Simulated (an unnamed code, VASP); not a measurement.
# MgF2 in VASP and in the unnamed code

The input INCAR:

```
SYSTEM = MgF2
  PREC = Accurate
  ENCUT = 520
  EDIFF = 1E-6
  ISMEAR = 0
  SIGMA = 0.1
  LREAL = .False.
  LASPH = .True.
  NELM = 100
  ALGO = Normal
  ISIF = 2
  LWAVE = .False.
  LCHARG = .True.
  GGA = PE
  LELF = .True.
  LVHAR = .True.
  NBANDS = 15
```

File KPOINTS:

```
Automatic mesh
0
Gamma
  9 9 4
  0 0 0
```

Contents of POSCAR:

```
MgF2
1.0
    2.9517226174      0.0000000000      0.0000000000
   -1.4758613087      2.5562667716      0.0000000000
    0.0000000000      0.0000000000      4.8498101943
Mg F
1 2
Direct
    0.0000000000      0.0000000000      0.0000000000
    0.3333333333      0.6666666667      0.2500000000
    0.6666666667      0.3333333333      0.7500000000
```

Input for the unnamed code:

```yaml
crystal:
  lattice:
    - [2.9517226174, 0.0, 0.0]
    - [-1.4758613087, 2.5562667716, 0.0]
    - [0.0, 0.0, 4.8498101943]
  atoms:
    - { symbol: Mg, position: [0.0, 0.0, 0.0] }
    - { symbol: F, position: [0.3333333333, 0.6666666667, 0.25] }
    - { symbol: F, position: [0.6666666667, 0.3333333333, 0.75] }
basis:
  ecutwfc: 420
kpoints:
  mp_grid: { grid: [9, 9, 4] }
hamiltonian:
  xc: pbe
scf:
  occupations: { method: gaussian, width: 0.1 }
output:
  forces: true
  stress: true
  eigenvalues: true
```

Alike in both runs: task single point; functional PBE; k mesh 9 × 9 × 4; occupations gaussian, width 0.1 eV; no spin polarisation.

|  | VASP | unnamed code |
| --- | --- | --- |
| version | VASP 6.6.1 | unnamed code |
| potentials or method | VASP PAW PBE potentials, release 64 (Mg, F) | scalar-relativistic, plane waves, PAW |
| plane-wave cutoff (eV) | 520 | 420 |
| valence electrons in the cell | 16 | 24 |

|  | VASP | unnamed code | unnamed code less VASP |
| --- | --- | --- | --- |
| gap on the k mesh at the Fermi level (eV) | 6.32 | 6.38 | +0.059 |
| least direct gap on the mesh (eV) | 6.32 | 6.38 | +0.059 |
| pressure (GPa) | -5.2 | -4.6 | +0.57 |
| largest component of the traceless stress (GPa) | 16.06 | 15.93 | -0.130 |
| rms of the force components (eV/Å) | 1.056 | 1.040 | -0.0154 |

Atom by atom the forces differ by 0.015 eV/Å (rms over components). The functional is the same, so the differences come from potentials, cutoffs and numerics. The two sets of potentials don't hold the same shells in valence.

Caveats: an odd mesh through Γ misses points on the zone boundary, where band edges often lie; the cell's inner coordinates are idealised or old, which leaves forces on the atoms.

Time and hardware:

|  | VASP | unnamed code |
| --- | --- | --- |
| wall time | not given | 2 s |
| run on | 1 core | 1 thread |
| processor | Intel Xeon 6975P-C (Granite Rapids) | not recorded |
| launch command | `mpirun -np 1 vasp_std > vasp.out` | `dft run input.yaml --threads 1 --pin off --max-ram 1331MiB --backend cpu --events-out ev --progress --plain --runs-dir out` |

Each run was timed once on a shared host, so it is rough. A run may also have computed things that aren't shown. The unnamed code was a development build.
